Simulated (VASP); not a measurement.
YSb:

```
CELL_PARAMETERS angstrom
0.00000 3.09500 3.09500
3.09500 0.00000 3.09500
3.09500 3.09500 0.00000
ATOMIC_POSITIONS crystal
Y 0.50000 0.50000 0.50000
Sb 0.00000 0.00000 0.00000
```

| Item | Value |
| --- | --- |
| Program | VASP 6.6.1 |
| Task | relaxation of cell and atoms |
| Functional | PBEsol |
| Potentials or basis | VASP PAW PBE potentials, release 64 (Y_sv, Sb) |
| Cutoff | 600 eV |
| k mesh | 12 × 12 × 12 |
| Occupations | gaussian, width 0.1 eV |
| Spin | no spin polarisation |

At the start: pressure -2.1 GPa; volume 29.65 Å³/atom.

How do energy, volume and symmetry change on relaxing?

Over 14 steps the energy falls by 6.8 meV/atom and the volume is 28.65 Å³/atom (-3.4 %); space group Fm-3m (No. 225, to 0.05 Å).

The path:
```csv
step,energy change (eV),largest force (eV/Å),pressure (GPa),volume (Å³)
1,0.0000,0.0000,-2.07,59.29
2,-0.0082,0.0000,1.45,56.07
3,-0.0136,0.0000,0.05,57.28
4,-0.0136,0.0000,-0.05,57.32
5,-0.0136,0.0000,-0.06,57.32
6,-0.0136,0.0000,-0.06,57.31
7,-0.0136,0.0000,-0.03,57.31
8,-0.0136,0.0000,-0.03,57.31
9,-0.0136,0.0000,-0.03,57.31
10,-0.0136,0.0000,-0.03,57.31
11,-0.0136,0.0000,-0.04,57.31
12,-0.0136,0.0000,-0.04,57.31
13,-0.0136,0.0000,-0.04,57.31
14,-0.0136,0.0000,-0.02,57.30
```

Final structure:
```xyz
2
Lattice="0.0000 3.0599 3.0599 3.0599 0.0000 3.0599 3.0599 3.0599 0.0000" Properties=species:S:1:pos:R:3 pbc="T T T"
Y     3.0599    3.0599    3.0599
Sb    0.0000    0.0000    0.0000
```

Caveat: the PAW data sets were made with another functional, which shifts forces and pressure a little.

Run time: the PBEsol cell relaxation behind this (2 atoms in its input) needed 3.8 min (wall time) on one MPI rank of Intel Xeon 6975P-C (Granite Rapids). The command was `mpirun -np 1 vasp_std > vasp.out`. The host was shared with other jobs, which can slow a run.
